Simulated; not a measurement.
**MnRh: convergence with smearing width**

Input of the first run (smearing width 0.3 eV); the others differ in this setting and in those tied to it:

File input.yaml:

```yaml
crystal:
  lattice:
    - [3.044, 0.0, 0.0]
    - [0.0, 3.044, 0.0]
    - [0.0, 0.0, 3.044]
  atoms:
    - { symbol: Rh, position: [0.5, 0.5, 0.5], spin: 0.6 }
    - { symbol: Mn, position: [0.0, 0.0, 0.0], spin: 4.0 }
hamiltonian:
  xc: pbe
  pseudopotentials: { kind: paw }
magnetization:
  spin_polarized: true
kpoints:
  mp_grid: { grid: [7, 7, 7] }
scf:
  occupations: { method: gaussian, width: 0.3 }
output:
  forces: true
  stress: true
  eigenvalues: true
```

Potentials or basis: built-in PAW.

Run with:

```sh
$ dft run input.yaml --threads 2 --pin off --max-ram 5632MiB --backend cpu --events-out ev --progress --plain --runs-dir out
```

Hardware: 2 threads of Arm Neoverse V2, with other jobs on the host.

The values tried are 0.3 eV, 0.2 eV, 0.15 eV, 0.1 eV, 0.05 eV, 0.025 eV, 0.01 eV, 0.005 eV, loosest first. From which on does the energy stay within 1 meV/atom of the tightest run that finished?

From 0.15 eV on.

```tsv
smearing width	energy less the tightest run, at zero smearing (meV/atom)	pressure (GPa)	SCF cycles	CPU time (s)	peak memory (GiB)
0.3 eV	-2.52	-1.76	11	2.4	0.3
0.2 eV	-1.09	-1.92	11	2.4	0.3
0.15 eV	-0.76	-2.00	11	2.4	0.3
0.1 eV	-0.41	-2.09	11	2.4	0.31
0.05 eV	-0.21	-2.19	11	2.4	0.3
0.025 eV	-0.09	-2.23	11	2.5	0.3
0.01 eV	0.01	-2.26	11	2.5	0.31
0.005 eV	0.00	-2.28	11	2.5	0.31
```

Against the tightest run, the pressure stays within 0.1 GPa from 0.05 eV on. Narrower smearing needs a denser k mesh, so at a fixed mesh the narrowest width isn't the most accurate. The tightest run that finished is the yardstick and may itself not be fully converged.
